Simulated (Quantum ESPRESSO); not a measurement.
**NbAl3 under changes of volume**

One of the cells (15.774 Å³/atom); the others are scaled copies at fixed shape and fractional positions:

```xyz
4
Lattice="-1.9170 1.9170 4.2925 1.9170 -1.9170 4.2925 1.9170 1.9170 -4.2925" Properties=species:S:1:pos:R:3 pbc="T T T"
Nb    0.0000    0.0000    0.0000
Al    1.9170    0.0000    2.1462
Al    0.0000    1.9170    2.1462
Al    0.0000    0.0000    4.2925
```

The cell comes from a database or a generator and needn't be the stable form of this composition.

* Program: Quantum ESPRESSO 7.5
* Functional: r2SCAN
* Potentials or basis: SG15 PBE 1.2
* Cutoff: 1020 eV
* Density cutoff: 4082 eV
* k mesh: 4 × 4 × 4
* Occupations: fermi-dirac, width 0.05 eV
* Spin: no spin polarisation

```csv
volume (Å³/atom),energy over the lowest point (meV/atom),pressure (GPa)
14.828,?,?
15.143,16.52,7.1
15.459,5.24,3.9
15.774,0.00,1.0
16.089,0.22,-1.6
16.405,5.38,-4.0
16.720,15.07,-6.2
```

Task: What does the run at 14.828 Å³/atom give?

Result: Energy over the lowest point 34.46 meV/atom; pressure 10.7 GPa.

Worked out: A Birch-Murnaghan fit of order 3 (a polynomial in V^(-2/3)) to the other rows has its minimum at 15.92 Å³/atom with B0 = V·E''(V) = 134 GPa and B' = 3.8 at fixed shape and positions, which overstates the stiffness. It gives 34.37 meV/atom at 14.828 Å³/atom, against the run's 34.46, and -dE/dV = 10.9 GPa, against 10.7.

Energies are extrapolated to zero smearing.

Caveats: all runs use coarse meshes; the potentials were made for another functional, which shifts forces and pressure.

Cost: 7 timed runs behind this (r2SCAN single point; inputs of 4 atoms) needed 2.9 to 3.5 min of wall time each (median 3.4 min), on 2 MPI ranks of Intel Xeon 6975P-C (Granite Rapids). Launch command: `OMP_NUM_THREADS=1 mpirun -n 2 pw.x -nk 2 -in pw.in > pw.out`. The hosts were shared with other jobs, which can slow a run.
